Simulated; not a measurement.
# TaF3 (Pm-3m): notebook

The runs below take TaF3 through single point, equation of state, with PBE.

Program: an electronic-structure code. These are calculated values, not measurements. Logs are shortened: lines on timing, memory, paths and dates and some standing lists are left out, and cuts for length are marked.

**1. The structure**

The structure is cubic, space group Pm-3m (No. 221). The conventional cell has a = 3.901 Å, b = 3.901 Å, c = 3.901 Å, α = 90.00°, β = 90.00°, γ = 90.00°. Ta (site symmetry m-3m) is surrounded by 6 F at 1.95 Å. F (site symmetry 4/mmm) is surrounded by 2 Ta at 1.95 Å.

**2. Single point, PBE, 13.95 Å³/atom (volume scaled by 0.94)**

input.yaml

```yaml
crystal:
  lattice:
    - [3.8215613273, 0.0, 0.0]
    - [0.0, 3.8215613273, 0.0]
    - [0.0, 0.0, 3.8215613273]
  atoms:
    - { symbol: Ta, position: [0.0, 0.0, 0.0] }
    - { symbol: F, position: [0.0, 0.0, 0.5] }
    - { symbol: F, position: [0.0, 0.5, 0.0] }
    - { symbol: F, position: [0.5, 0.0, 0.0] }
hamiltonian:
  xc: pbe
  pseudopotentials: { kind: paw }
kpoints:
  mp_grid: { grid: [7, 7, 7] }
scf:
  occupations: { method: fermi_dirac, width: 0.05 }
output:
  forces: true
  stress: true
  eigenvalues: true
  write_density: true
  write_potential: true
  elf: true
  volumetric_format: npy
```

Potentials or basis: built-in PAW.

The run is started by

```
$ dft run input.yaml --threads 2 --pin off --max-ram 5632MiB --backend cpu --events-out ev --progress --plain --runs-dir out
```

What it wrote:

```text
Warning: RAYON_NUM_THREADS=2 ignored (pool sized by the plan → 2); use --threads N
Engine: dft, x86_64-unknown-linux-gnu
Pseudopotentials: kind: paw
Pseudopotential: Ta, paw, valence charge 13, recommended cutoff 420 eV (normal), Ta.paw
Pseudopotential: F, paw, valence charge 7, recommended cutoff 420 eV (normal), F.paw
Functional definition: PBE
  parameter kappa = 0.804
  parameter beta = 0.06672455060314922
  exchange = pbe_x(kappa = kappa, mu = beta*pi^2/3)
  correlation = pbe_c(beta = beta)
Crystal: 4 atoms, lattice volume = 55.811 Å³
Basis set: ecut = 420 eV, 1045 PW (Γ), exchange–correlation on 54×54×54 points (8 copies of the dense FFT grid, shifted against one another)
Bands: 21, of which v1, the nominal top of the filled ones, is band 17 counted from 1 (16 counted from 0)
Symmetry: 48 space group operations
Space group: Pm-3m (ITA 221), of the structure as read, at distance tolerance 3.8e-5 Å
k-points: 20 of 343
Non-local potential: Ta, projectors of the file, l = 0: 3, l = 1: 2, l = 2: 2, l = 3: 1
Non-local potential: F, projectors of the file, l = 0: 2, l = 1: 2, l = 2: 1
PAW form: soft (Blöchl's): semilocal exchange-correlation on the pseudo side does not see the compensation charge
PAW one-centre angular grid: Ta, 590 points (default); XC on 64 Gauss nodes
PAW one-centre angular grid: F, 110 points (default); XC on 64 Gauss nodes
Initial density: superposition of atomic densities (neutral atoms: chi_scale 0, normalization atom), corrected by the library's trained network
Initial wavefunctions: pseudopotential atomic-orbital guess
Functional: x = pbe(κ = 0.804, μ = 0.2195149727645171), c = pbe(β = 0.06672455060314922)
SCF iter   1: F=—  HF=-12357.065387 eV  |F-HF|=—  |Δ(HF+E_count)|=         —  Δρ=1.66e-3  dr2=6.32e-4  ethr=1.77e-3  ⟨swp⟩=6.0  Hψ=2026  notcnv=0
preconditioner: auto → LDOS  [metal: Δε(μ)=0.033 eV  Ē_g=11.714 eV  σ=0.050 eV  W_gap=0.17  n_scr=18 (ndim 8)  ℏωp=22.2 eV  f_vac=0.243  D(μ)=4.22/eV (n_scr^D=56)  β→1.0]
SCF iter   2: F=—  HF=-12357.067184 eV  |F-HF|=—  |Δ(HF+E_count)|=   1.80e-3  Δρ=3.54e-4  dr2=2.89e-5  ethr=1.86e-6  ⟨swp⟩=2.1  Hψ=994  notcnv=0  defer=1
SCF iter   3: F=—  HF=-12357.065800 eV  |F-HF|=—  |Δ(HF+E_count)|=   1.38e-3  Δρ=1.65e-4  dr2=1.06e-5  ethr=8.50e-8  ⟨swp⟩=2.1  Hψ=805  notcnv=0  defer=1
SCF iter   4: F=—  HF=-12357.065806 eV  |F-HF|=—  |Δ(HF+E_count)|=   6.06e-6  Δρ=4.71e-5  dr2=1.83e-6  ethr=3.13e-8  ⟨swp⟩=2.0  Hψ=626  notcnv=0  defer=1
SCF iter   5: F=—  HF=-12357.065808 eV  |F-HF|=—  |Δ(HF+E_count)|=   2.13e-6  Δρ=2.75e-5  dr2=9.09e-7  ethr=5.39e-9  ⟨swp⟩=2.2  Hψ=581  notcnv=0  defer=1
SCF iter   6: F=—  HF=-12357.065808 eV  |F-HF|=—  |Δ(HF+E_count)|=   1.04e-7  Δρ=1.22e-5  dr2=1.16e-7  ethr=2.67e-9  ⟨swp⟩=2.4  Hψ=679  notcnv=0  defer=1
SCF iter   7: F=-12357.065808 eV  HF=-12357.065808 eV  |F-HF|=1.27e-10  |Δ(HF+E_count)|=   1.18e-8  Δρ=1.66e-6  dr2=1.63e-9  ethr=2.94e-10  ⟨swp⟩=9.0  Hψ=2842  notcnv=0
SCF 1 converged in 7 iterations: F = -12357.065808 eV  dr2 = 1.63e-9
SCF converged after 7 iterations
Free energy (F): -12357.065808 eV
Harris-Foulkes:  -12357.065808 eV  (|F-HF|=1.27e-10)
Internal energy: -12357.034208 eV  (E = F + TS)
E sigma→0 (E₀):  -12357.050008 eV
Entropy (-TS):   -0.031600 eV (-7.900 meV/atom)
Fermi energy:    11.213952 eV
--- Per-component energies (eV) ---
  E_band       = -349.385711
  E_kinetic    = 1003.723933
  E_local      = -3291.461578  (includes V_loc(G=0)·N_el)
  E_nonlocal   = 238.964939
  E_hartree    = 1263.933248
  E_xc         = -459.248867
  E_vxc        = -512.727451  (∫ρ·V_xc dr)
  E_paw        = -9002.445346  (= ΣΔE_a)
  E_vpaw       = -315.758955  (= ΣTr[D̂ρ^β])
  E_aug_tail   = 0.006299  (compensation charges beyond the density's cutoff)
  E_ewald      = -2110.506837
  E_smearing   = -0.031600  (= −TS)
  E_closure    = 0.000000  (closes the sum)
  Σ components = -12357.065808   (vs F -12357.065808, Δ=0.00e0)
--- Forces (eV/Å), atoms counted from 1 ---
  atom   1  Ta     0.00000000    -0.00000000    -0.00000000
  atom   2  F      0.00000000    -0.00000000     0.00000000
  atom   3  F      0.00000000     0.00000000    -0.00000000
  atom   4  F      0.00000000    -0.00000000    -0.00000000
  max |Σ_I F_I| component: 2.79e-29 eV/Å
--- Stress (GPa, compression-positive) ---
       40.277169       0.000000      -0.000000
       -0.000000      40.277169       0.000000
        0.000000       0.000000      40.277169
  P = ⅓ Tr σ = 40.2772 GPa (402.772 kbar)
--- Band table (eV; the first three rows and the last of 20) ---
  k-point 0: bands = ["-58.9127", "-25.9033", "-25.9033", "-25.9033", "-18.4160", "-18.1186", "-18.1186", "0.7050", "0.7050", "0.7050", "1.5165", "1.5165", "1.5165", "1.6564", "1.6564", "1.6564", "9.8434", "9.8434", "9.8434", "10.5444", "14.2260"]
  k-point 1: bands = ["-58.9123", "-26.0083", "-25.9019", "-25.9019", "-18.3532", "-18.1172", "-17.8940", "0.3413", "0.7005", "0.7005", "1.2619", "1.4038", "1.4038", "1.4851", "1.6328", "1.6328", "9.8618", "10.1786", "10.1786", "10.8633", "14.2549"]
  k-point 2: bands = ["-58.9114", "-26.2266", "-25.8983", "-25.8983", "-18.3179", "-18.1137", "-17.2696", "-0.8767", "0.6801", "0.6801", "0.9340", "1.1469", "1.1469", "1.4193", "1.6246", "1.6246", "9.9036", "10.9334", "10.9334", "11.6894", "14.3171"]
  k-point 19: bands = ["-58.9066", "-26.3697", "-26.3691", "-26.3691", "-16.7246", "-16.7085", "-16.7085", "-1.9347", "-1.9347", "-1.7110", "-0.7255", "-0.7047", "-0.7047", "2.1795", "2.1795", "2.1977", "12.9884", "13.0552", "13.0552", "14.6921", "17.6731"]
```

rho_z.tsv:

```text
# z_ang	rho[e/angstrom^3]
# format = dft-planar-average/11
# lattice	3.821561327	0.000000000	0.000000000
# lattice	0.000000000	3.821561327	0.000000000
# lattice	0.000000000	0.000000000	3.821561327
# sites	4
# site	73	0.000000000	0.000000000	0.000000000
# site	9	0.000000000	0.000000000	1.910780664
# site	9	0.000000000	1.910780664	0.000000000
# site	9	1.910780664	0.000000000	0.000000000
0.000000	1.817807e0
0.141539	1.694787e0
0.283079	1.370674e0
0.424618	9.682411e-1
0.566157	6.161969e-1
0.707697	3.668450e-1
[... 19 lines left out ...]
3.538483	1.370674e0
3.680022	1.694787e0
```

v_z.tsv:

```text
# z_ang	v_es[eV]	v_tot[eV]
# format = dft-planar-average/11
# xc	pbe
# density_cutoff_ev	1680
# datasets	Ta=:simpson_from_first_knot:soft	F=:simpson_from_first_knot:soft
# lattice	3.821561327	0.000000000	0.000000000
# lattice	0.000000000	3.821561327	0.000000000
# lattice	0.000000000	0.000000000	3.821561327
# sites	4
# site	73	0.000000000	0.000000000	0.000000000
# site	9	0.000000000	0.000000000	1.910780664
# site	9	0.000000000	1.910780664	0.000000000
# site	9	1.910780664	0.000000000	0.000000000
0.000000	-9.232946e0	-2.419824e1
0.141539	-8.394565e0	-2.311673e1
0.283079	-5.886903e0	-1.991489e1
0.424618	-2.269583e0	-1.513201e1
0.566157	1.806584e0	-9.538589e0
0.707697	5.182999e0	-4.514365e0
[... 19 lines left out ...]
3.538483	-5.886903e0	-1.991489e1
3.680022	-8.394565e0	-2.311673e1
```

Wall time 4.5 s (2 threads of Intel Xeon at 2.50GHz (Skylake/Cascade Lake), shared host); peak memory 0.34 GiB.

What came out:

| Item | Value |
| --- | --- |
| Free energy | -12357.0658 eV |
| Pressure | 40.3 GPa |
| Band gap on the k mesh | none (metal or under the smearing width) |

Caveat: the pressure holds a Pulay correction of +0.6 GPa for the finite cutoff.

**3. Single point, PBE, 14.25 Å³/atom (volume scaled by 0.96)**

input.yaml: that of step 2 with these lines changed.

```diff
@@ -2,5 +2,5 @@
   lattice:
-    - [3.8215613273, 0.0, 0.0]
-    - [0.0, 3.8215613273, 0.0]
-    - [0.0, 0.0, 3.8215613273]
+    - [3.8484746178, 0.0, 0.0]
+    - [0.0, 3.8484746178, 0.0]
+    - [0.0, 0.0, 3.8484746178]
   atoms:
@@ -21,5 +21 @@
   eigenvalues: true
-  write_density: true
-  write_potential: true
-  elf: true
-  volumetric_format: npy
```

Potentials or basis: built-in PAW.

The run is started by

```
$ dft run input.yaml --threads 2 --pin off --max-ram 5632MiB --backend cpu --events-out ev --progress --plain --runs-dir out
```

It took 3.9 s on 2 threads of Intel Xeon at 2.50GHz (Skylake/Cascade Lake), shared host; peak memory 0.34 GiB.

It converged, with:

| Property | Result |
| --- | --- |
| Free energy | -12357.3442 eV |
| Pressure | 35.0 GPa |
| Band gap on the k mesh | none (metal or under the smearing width) |

Caveat: the pressure holds a Pulay correction of +0.6 GPa for the finite cutoff.

**4. Single point, PBE, 14.55 Å³/atom (volume scaled by 0.98)**

input.yaml: that of step 3 with these lines changed.

```diff
@@ -2,5 +2,5 @@
   lattice:
-    - [3.8484746178, 0.0, 0.0]
-    - [0.0, 3.8484746178, 0.0]
-    - [0.0, 0.0, 3.8484746178]
+    - [3.8750166607, 0.0, 0.0]
+    - [0.0, 3.8750166607, 0.0]
+    - [0.0, 0.0, 3.8750166607]
   atoms:
@@ -21 +21,5 @@
   eigenvalues: true
+  write_density: true
+  write_potential: true
+  elf: true
+  volumetric_format: npy
```

The run is started by

```
$ dft run input.yaml --threads 2 --pin off --max-ram 5632MiB --backend cpu --events-out ev --progress --plain --runs-dir out
```

Run time: 4.2 s. Hardware: 2 threads of Intel Xeon at 2.50GHz (Skylake/Cascade Lake), shared host; peak memory 0.34 GiB.

The run converged. Its results:

```
Free energy            : -12357.5852 eV
Pressure               : 30.1 GPa
Band gap on the k mesh : none (metal or under the smearing width)
```

Caveat: the pressure holds a Pulay correction of +0.6 GPa for the finite cutoff.

**5. Single point, PBE, 14.84 Å³/atom**

input.yaml: that of step 4 with these lines changed.

```diff
@@ -2,5 +2,5 @@
   lattice:
-    - [3.8750166607, 0.0, 0.0]
-    - [0.0, 3.8750166607, 0.0]
-    - [0.0, 0.0, 3.8750166607]
+    - [3.9012, 0.0, 0.0]
+    - [0.0, 3.9012, 0.0]
+    - [0.0, 0.0, 3.9012]
   atoms:
@@ -21,5 +21 @@
   eigenvalues: true
-  write_density: true
-  write_potential: true
-  elf: true
-  volumetric_format: npy
```

The run is started by

```
$ dft run input.yaml --threads 2 --pin off --max-ram 5632MiB --backend cpu --events-out ev --progress --plain --runs-dir out
```

Wall time 4.1 s (2 threads of Intel Xeon at 2.50GHz (Skylake/Cascade Lake), shared host); peak memory 0.34 GiB.

It converged, with:

- Free energy: -12357.7917 eV
- Pressure: 25.7 GPa
- Band gap on the k mesh: none (metal or under the smearing width)

Caveat: the pressure holds a Pulay correction of +0.6 GPa for the finite cutoff.

**6. Single point, PBE, 15.14 Å³/atom (volume scaled by 1.02)**

input.yaml: that of step 5 with these lines changed.

```diff
@@ -2,5 +2,5 @@
   lattice:
-    - [3.9012, 0.0, 0.0]
-    - [0.0, 3.9012, 0.0]
-    - [0.0, 0.0, 3.9012]
+    - [3.9270365145, 0.0, 0.0]
+    - [0.0, 3.9270365145, 0.0]
+    - [0.0, 0.0, 3.9270365145]
   atoms:
```

Potentials or basis: built-in PAW.

The run is started by

```
$ dft run input.yaml --threads 2 --pin off --max-ram 5632MiB --backend cpu --events-out ev --progress --plain --runs-dir out
```

Wall time 4 s (2 threads of Intel Xeon at 2.50GHz (Skylake/Cascade Lake), shared host); peak memory 0.34 GiB.

Results (log left out):

| Property | Result |
| --- | --- |
| Free energy | -12357.9673 eV |
| Pressure | 21.7 GPa |
| Band gap on the k mesh | none (metal or under the smearing width) |

Caveat: the pressure holds a Pulay correction of +0.6 GPa for the finite cutoff.

**7. Single point, PBE, 15.44 Å³/atom (volume scaled by 1.04)**

input.yaml: that of step 6 with these lines changed.

```diff
@@ -2,5 +2,5 @@
   lattice:
-    - [3.9270365145, 0.0, 0.0]
-    - [0.0, 3.9270365145, 0.0]
-    - [0.0, 0.0, 3.9270365145]
+    - [3.9525374662, 0.0, 0.0]
+    - [0.0, 3.9525374662, 0.0]
+    - [0.0, 0.0, 3.9525374662]
   atoms:
```

The run is started by

```
$ dft run input.yaml --threads 2 --pin off --max-ram 5632MiB --backend cpu --events-out ev --progress --plain --runs-dir out
```

Run time: 3.6 s. Hardware: 2 threads of Intel Xeon at 2.50GHz (Skylake/Cascade Lake), shared host; peak memory 0.34 GiB.

Results (log left out):

- Free energy: -12358.1138 eV
- Pressure: 18.0 GPa
- Band gap on the k mesh: none (metal or under the smearing width)

Caveat: the pressure holds a Pulay correction of +0.6 GPa for the finite cutoff.

**8. Single point, PBE, 15.73 Å³/atom (volume scaled by 1.06)**

input.yaml: that of step 7 with these lines changed.

```diff
@@ -2,5 +2,5 @@
   lattice:
-    - [3.9525374662, 0.0, 0.0]
-    - [0.0, 3.9525374662, 0.0]
-    - [0.0, 0.0, 3.9525374662]
+    - [3.9777135428, 0.0, 0.0]
+    - [0.0, 3.9777135428, 0.0]
+    - [0.0, 0.0, 3.9777135428]
   atoms:
```

The run is started by

```
$ dft run input.yaml --threads 2 --pin off --max-ram 5632MiB --backend cpu --events-out ev --progress --plain --runs-dir out
```

Run time: 3.8 s. Hardware: 2 threads of Intel Xeon at 2.50GHz (Skylake/Cascade Lake), shared host; peak memory 0.34 GiB.

Results (log left out):

| Property | Result |
| --- | --- |
| Free energy | -12358.2348 eV |
| Pressure | 14.7 GPa |
| Band gap on the k mesh | none (metal or under the smearing width) |

Caveat: the pressure holds a Pulay correction of +0.6 GPa for the finite cutoff.

**9. Equation of state, PBE**

Potentials or basis: built-in PAW.

No new run: the results of the series are fitted here.

Results:

```yaml
Equilibrium_volume: outside the volumes run
```

Energy against volume, from the lowest point:
| volume (Å³/atom) | energy (meV/atom) |
| --- | --- |
| 13.953 | 292.25 |
| 14.250 | 222.66 |
| 14.547 | 162.41 |
| 14.843 | 110.78 |
| 15.140 | 66.89 |
| 15.437 | 30.26 |
| 15.734 | 0.00 |
